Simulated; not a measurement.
The cell of GeF4 is invented: random cell by space group and Wyckoff sites (P4/mmm, No. 123). Its size is a rough estimate.

```cif
data_structure
_symmetry_space_group_name_H-M 'P 1'
_symmetry_Int_Tables_number 1
_cell_length_a 4.0220
_cell_length_b 4.0220
_cell_length_c 4.2323
_cell_angle_alpha 90.000
_cell_angle_beta 90.000
_cell_angle_gamma 90.000
_cell_volume 68.47
loop_
_atom_site_label
_atom_site_type_symbol
_atom_site_fract_x
_atom_site_fract_y
_atom_site_fract_z
_atom_site_occupancy
Ge1 Ge 0.00000 0.00000 0.50000 1
F1 F 0.00000 0.50000 0.28844 1
F2 F 0.50000 0.00000 0.28844 1
F3 F 0.00000 0.50000 0.71156 1
F4 F 0.50000 0.00000 0.71156 1
```

Level of theory: DFT PBE, scalar-relativistic, plane waves, PAW. Cutoff 420 eV, Gaussian smearing, Γ-centred meshes. Cell and atoms relax first on a coarse mesh and then on a converged one. In between, the cell is made exact in the group found at 0.06 Å. The steps can't lower the symmetry of their start. No spin polarisation.

A guess keeps its type if space group and coordination stay and the shape of the cell changes little (axis ratios within about 15 %, angles within 6°); the volume may change.

Question: Does this structure survive the relaxation?

Answer: It doesn't keep its type. The symmetry stays P4/mmm (No. 123). The volume per atom shrinks by 5.6 %, from 13.7 to 12.9 Å³. The shortest distance goes from 1.79 Å (F–F) to 2.01 Å (Ge–F). The ratio c/a of the conventional cell changes by a factor of 1.67. Counting neighbours within 15 % of an atom's shortest distance, the start has F 1, Ge 8 and the end F 3, Ge 8. In detail, at the end around Ge lie 8 F at 2.01 Å; F has 2 Ge at 2.01 Å and 5 F at 2.25–2.35 Å.

```cif
data_structure
_symmetry_space_group_name_H-M 'P4/mmm'
_symmetry_Int_Tables_number 123
_cell_length_a 3.3272
_cell_length_b 3.3272
_cell_length_c 5.8383
_cell_angle_alpha 90.000
_cell_angle_beta 90.000
_cell_angle_gamma 90.000
_cell_volume 64.63
loop_
_atom_site_label
_atom_site_type_symbol
_atom_site_symmetry_multiplicity
_atom_site_Wyckoff_symbol
_atom_site_fract_x
_atom_site_fract_y
_atom_site_fract_z
_atom_site_occupancy
Ge1 Ge 1 b 0.00000 0.00000 0.50000 1
F1 F 4 i 0.00000 0.50000 0.30735 1
```

The last run used an 8×8×6 mesh (in the run's order of axes) for its 5-atom cell and Gaussian smearing of 0.02 eV. Weakly bound directions are ill-defined at this level, which has no dispersion term. A structure relaxed within its symmetry needn't be a true minimum. Another cell of GeF4 relaxed alike, in I-43m (a cell as deposited in COD), lies 0.51 eV/atom lower, so this cell isn't the stable form at this level.

Wall times with 5 atoms in the input, where recorded: PBE single point, 1.7 s; PBE cell relaxation (4 runs), 5 s to 1.9 min each. They ran on one thread of Arm Neoverse V2. Launch command: `dft run input.yaml --threads 1 --pin off --max-ram 2560MiB --backend cpu --events-out ev --progress --plain --runs-dir out`. Each time covers all that its run computed. The hosts were shared, and the program was a development build.
